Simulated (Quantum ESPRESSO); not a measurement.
# ZrS2 (P-3m1) in Quantum ESPRESSO: settings compared, part 2 of 2

Quantum ESPRESSO 7.5.

## 3. Single point, LDA, 22.34 Å³/atom

The input, pw.in:

```
&CONTROL
  calculation = 'scf'
  prefix = 'pwscf'
  outdir = './tmp'
  pseudo_dir = './pseudo'
  tprnfor = .true.
  tstress = .true.
  disk_io = 'nowf'
/
&SYSTEM
  ibrav = 0
  nat = 3
  ntyp = 2
  ecutwfc = 70
  nbnd = 19
  occupations = 'smearing'
  smearing = 'fd'
  degauss = 0.00367493
/
&ELECTRONS
  conv_thr = 6d-10
  electron_maxstep = 120
  mixing_beta = 0.5
/
ATOMIC_SPECIES
Zr    91.2240 Zr.upf
S     32.0600 S.upf
CELL_PARAMETERS angstrom
   3.6160270677    0.0000000000    0.0000000000
  -1.8080135339    3.1315713014    0.0000000000
   0.0000000000    0.0000000000    5.9177551207
ATOMIC_POSITIONS crystal
Zr     0.0000000000    0.0000000000    0.0000000000
S      0.3333333333    0.6666666667    0.2379099700
S      0.6666666667    0.3333333333    0.7620900300
K_POINTS automatic
8 8 5 0 0 0
```

Potentials or basis: PseudoDojo 0.4.1 SR LDA standard.

Launch:

```console
> OMP_NUM_THREADS=1 pw.x -in pw.in > pw.out
```

pw.out:

```text
This program is part of the open-source Quantum ESPRESSO suite
     for quantum simulation of materials; please cite
[... 9 lines left out ...]
     --------------------
     sticks:   dense  smooth     PW     G-vecs:    dense   smooth      PW
     Sum         913     913    253                35903    35903    5563

     Using Slab Decomposition

     bravais-lattice index     =            0
     lattice parameter (alat)  =       6.8333  a.u.
     unit-cell volume          =     452.2177 (a.u.)^3
     number of atoms/cell      =            3
     number of atomic types    =            2
     number of electrons       =        24.00
     number of Kohn-Sham states=           19
     kinetic-energy cutoff     =      70.0000  Ry
     charge density cutoff     =     280.0000  Ry
     scf convergence threshold =      6.0E-10
     mixing beta               =       0.5000
     number of iterations used =            8  plain     mixing
     Exchange-correlation= SLA  PW   NOGX NOGC
                           (   1   4   0   0   0   0   0)

     celldm(1)=   6.833301  celldm(2)=   0.000000  celldm(3)=   0.000000
     celldm(4)=   0.000000  celldm(5)=   0.000000  celldm(6)=   0.000000

     crystal axes: (cart. coord. in units of alat)
               a(1) = (   1.000000   0.000000   0.000000 )
               a(2) = (  -0.500000   0.866025   0.000000 )
               a(3) = (   0.000000   0.000000   1.636535 )

     reciprocal axes: (cart. coord. in units 2 pi/alat)
               b(1) = (  1.000000  0.577350 -0.000000 )
               b(2) = (  0.000000  1.154701  0.000000 )
[... 85 lines left out ...]

     starting charge      23.9980, renormalised to      24.0000
     Starting wfcs are   18 randomized atomic wfcs +    1 random wfcs

     Self-consistent Calculation

     iteration #  1     ecut=    70.00 Ry     beta= 0.50
     Davidson diagonalization with overlap
     ethr =  1.00E-02,  avg # of iterations =  4.9

     Threshold (ethr) on eigenvalues was too large:
     Diagonalizing with lowered threshold

     Davidson diagonalization with overlap
     ethr =  7.07E-04,  avg # of iterations =  1.2

     total energy              =    -145.90673063 Ry
     estimated scf accuracy    <       0.17744285 Ry
[... 57 lines left out ...]
     iteration # 10     ecut=    70.00 Ry     beta= 0.50
     Davidson diagonalization with overlap
     ethr =  2.68E-12,  avg # of iterations =  4.0

     End of self-consistent calculation

          k = 0.0000 0.0000 0.0000 (  4499 PWs)   bands (ev):

   -41.6116 -19.7805 -19.6051 -19.6051  -5.7948  -4.1708   2.4530   4.0492
     4.0492   6.9745   6.9869   6.9869   8.5364   8.5364   9.4356  12.2710
    12.2710  12.8393  12.8813
[... 231 lines left out ...]
   -41.5870 -19.9060 -19.7079 -19.7015  -4.6961  -4.2093   2.6220   3.6092
     4.4415   4.7837   5.3950   5.9061   8.4801  10.1518  10.5535  12.2230
    13.4725  13.7990  14.8128

     the Fermi energy is     7.4923 ev

!    total energy              =    -145.94692930 Ry
     estimated scf accuracy    <          2.8E-11 Ry
     smearing contrib. (-TS)   =      -0.00000051 Ry
     internal energy E=F+TS    =    -145.94692880 Ry

     The total energy is F=E-TS. E is the sum of the following terms:
     one-electron contribution =     -52.88212876 Ry
     hartree contribution      =      34.79591921 Ry
     xc contribution           =     -32.70103814 Ry
     ewald contribution        =     -95.15968111 Ry

     convergence has been achieved in  10 iterations

     Forces acting on atoms (cartesian axes, Ry/au):

     atom    1 type  1   force =    -0.00000000    0.00000000    0.00000000
     atom    2 type  2   force =     0.00000000    0.00000000    0.01763341
     atom    3 type  2   force =     0.00000000    0.00000000   -0.01763341

     Total force =     0.024937     Total SCF correction =     0.000009

     Computing stress (Cartesian axis) and pressure

          total   stress  (Ry/bohr**3)                   (kbar)     P=       11.81
   0.00006467   0.00000000   0.00000000            9.51        0.00        0.00
   0.00000000   0.00006467   0.00000000            0.00        9.51        0.00
   0.00000000   0.00000000   0.00011151            0.00        0.00       16.40

=------------------------------------------------------------------------------=
   JOB DONE.
=------------------------------------------------------------------------------=
```

Wall time 56 s (1 thread of Arm Neoverse V1, shared host); peak memory 0.11 GiB.

Results:

```
Free energy            : -1985.7091 eV
Pressure               : 1.2 GPa
Largest force          : 0.453 eV/Å
Band gap on the k mesh : 0.89 eV, indirect (least direct gap 1.55 eV)
```

Caveat: an odd mesh through Γ misses points on the zone boundary, where band edges often lie.

## 4. Single point, LDA, 22.81 Å³/atom

Edit pw.in of step 3 so:

```diff
@@ -28,5 +28,5 @@
 CELL_PARAMETERS angstrom
-   3.6160270677    0.0000000000    0.0000000000
-  -1.8080135339    3.1315713014    0.0000000000
-   0.0000000000    0.0000000000    5.9177551207
+   3.6414928861    0.0000000000    0.0000000000
+  -1.8207464431    3.1536253471    0.0000000000
+   0.0000000000    0.0000000000    5.9594308256
 ATOMIC_POSITIONS crystal
```

Launch:

```console
> OMP_NUM_THREADS=1 pw.x -in pw.in > pw.out
```

Wall time 56 s (1 thread of Arm Neoverse V1, shared host); peak memory 0.11 GiB.

It converged, with:

| Property | Result |
| --- | --- |
| Free energy | -1985.7101 eV |
| Pressure | -0.9 GPa |
| Largest force | 0.186 eV/Å |
| Band gap on the k mesh | 0.91 eV, indirect (least direct gap 1.55 eV) |

Caveat: an odd mesh through Γ misses points on the zone boundary, where band edges often lie.

## 5. Single point, LDA, 23.29 Å³/atom

Edit pw.in of step 4 so:

```diff
@@ -28,5 +28,5 @@
 CELL_PARAMETERS angstrom
-   3.6414928861    0.0000000000    0.0000000000
-  -1.8207464431    3.1536253471    0.0000000000
-   0.0000000000    0.0000000000    5.9594308256
+   3.6666074238    0.0000000000    0.0000000000
+  -1.8333037119    3.1753751747    0.0000000000
+   0.0000000000    0.0000000000    6.0005316473
 ATOMIC_POSITIONS crystal
```

Launch:

```console
> OMP_NUM_THREADS=1 pw.x -in pw.in > pw.out
```

Wall time 57 s (1 thread of Arm Neoverse V1, shared host); peak memory 0.12 GiB.

The run converged. Its results:

```yaml
Free_energy: -1985.6934 eV
Pressure: -2.8 GPa
Largest_force: 0.062 eV/Å
Band_gap_on_the_k_mesh: 0.92 eV, indirect (least direct gap 1.54 eV)
```

Caveat: an odd mesh through Γ misses points on the zone boundary, where band edges often lie.

## 6. Single point, LDA, 23.76 Å³/atom

Edit pw.in of step 5 so:

```diff
@@ -28,5 +28,5 @@
 CELL_PARAMETERS angstrom
-   3.6666074238    0.0000000000    0.0000000000
-  -1.8333037119    3.1753751747    0.0000000000
-   0.0000000000    0.0000000000    6.0005316473
+   3.6913825498    0.0000000000    0.0000000000
+  -1.8456912749    3.1968310632    0.0000000000
+   0.0000000000    0.0000000000    6.0410770100
 ATOMIC_POSITIONS crystal
```

Potentials or basis: PseudoDojo 0.4.1 SR LDA standard.

Launch:

```console
> OMP_NUM_THREADS=1 pw.x -in pw.in > pw.out
```

Run time: 52 s. Hardware: 1 thread of Arm Neoverse V1, shared host; peak memory 0.12 GiB.

Results (log left out):

```
Free energy            : -1985.6608 eV
Pressure               : -4.5 GPa
Largest force          : 0.291 eV/Å
Band gap on the k mesh : 0.93 eV, indirect (least direct gap 1.53 eV)
```

Caveat: an odd mesh through Γ misses points on the zone boundary, where band edges often lie.

## 7. Single point, LDA, 24.24 Å³/atom

Edit pw.in of step 6 so:

```diff
@@ -28,5 +28,5 @@
 CELL_PARAMETERS angstrom
-   3.6913825498    0.0000000000    0.0000000000
-  -1.8456912749    3.1968310632    0.0000000000
-   0.0000000000    0.0000000000    6.0410770100
+   3.7158295043    0.0000000000    0.0000000000
+  -1.8579147522    3.2180027468    0.0000000000
+   0.0000000000    0.0000000000    6.0810853085
 ATOMIC_POSITIONS crystal
```

Launch:

```console
> OMP_NUM_THREADS=1 pw.x -in pw.in > pw.out
```

Run time: 64 s. Hardware: 1 thread of Arm Neoverse V1, shared host; peak memory 0.12 GiB.

The run converged. Its results:

```
Free energy            : -1985.6138 eV
Pressure               : -6.0 GPa
Largest force          : 0.505 eV/Å
Band gap on the k mesh : 0.94 eV, indirect (least direct gap 1.52 eV)
```

Caveat: an odd mesh through Γ misses points on the zone boundary, where band edges often lie.

## 8. Single point, LDA, 24.71 Å³/atom

Edit pw.in of step 7 so:

```diff
@@ -28,5 +28,5 @@
 CELL_PARAMETERS angstrom
-   3.7158295043    0.0000000000    0.0000000000
-  -1.8579147522    3.2180027468    0.0000000000
-   0.0000000000    0.0000000000    6.0810853085
+   3.7399589434    0.0000000000    0.0000000000
+  -1.8699794717    3.2388994541    0.0000000000
+   0.0000000000    0.0000000000    6.1205739819
 ATOMIC_POSITIONS crystal
```

Launch:

```console
> OMP_NUM_THREADS=1 pw.x -in pw.in > pw.out
```

Wall time 63 s (1 thread of Arm Neoverse V1, shared host); peak memory 0.12 GiB.

The run converged. Its results:

* Free energy: -1985.5539 eV
* Pressure: -7.4 GPa
* Largest force: 0.703 eV/Å
* Band gap on the k mesh: 0.95 eV, indirect (least direct gap 1.50 eV)

Caveat: an odd mesh through Γ misses points on the zone boundary, where band edges often lie.

## 9. Single point, LDA, 25.19 Å³/atom

Edit pw.in of step 8 so:

```diff
@@ -28,5 +28,5 @@
 CELL_PARAMETERS angstrom
-   3.7399589434    0.0000000000    0.0000000000
-  -1.8699794717    3.2388994541    0.0000000000
-   0.0000000000    0.0000000000    6.1205739819
+   3.7637809802    0.0000000000    0.0000000000
+  -1.8818904901    3.2595299432    0.0000000000
+   0.0000000000    0.0000000000    6.1595595806
 ATOMIC_POSITIONS crystal
```

Potentials or basis: PseudoDojo 0.4.1 SR LDA standard.

Launch:

```console
> OMP_NUM_THREADS=1 pw.x -in pw.in > pw.out
```

Wall time 63 s (1 thread of Arm Neoverse V1, shared host); peak memory 0.12 GiB.

The run converged. Its results:

* Free energy: -1985.4825 eV
* Pressure: -8.6 GPa
* Largest force: 0.888 eV/Å
* Band gap on the k mesh: 0.96 eV, indirect (least direct gap 1.49 eV)

Caveat: an odd mesh through Γ misses points on the zone boundary, where band edges often lie.

## 10. Equation of state, LDA

Potentials or basis: PseudoDojo 0.4.1 SR LDA standard.

This step only gathers the single runs of the series.

What came out:

| Quantity | Value |
| --- | --- |
| Equilibrium volume | 22.60 Å³/atom |
| Bulk modulus at fixed shape and positions | 99 GPa |
| Pressure derivative of the bulk modulus | 4.1 |

Energy against volume, from the lowest point:
```tsv
volume (Å³/atom)	energy (meV/atom)
22.337	0.34
22.813	0.00
23.288	5.57
23.763	16.46
24.238	32.12
24.714	52.07
25.189	75.87
```

Caveat: the cell was scaled at fixed shape and fractional positions, which overstates the stiffness of a crystal with free parameters, most of all of layers and chains.

## 11. Against experiment

Step 2. A measured gap of ZrS2 is 1.68 eV (indirect; quoted in “Stress-Tuned Optical Transitions in Layered 1T-MX2 (M= Hf, Zr, Sn; X= S, Se) Crystals”, 2022, arxiv:2210.12074); the calculated 1.37 eV misses it by -0.31 eV. Spin-orbit coupling on Zr is left out. The value is that of r2SCAN, without temperature or zero-point motion. The cell is a database's relaxed one, not the measured one, which moves gaps too.
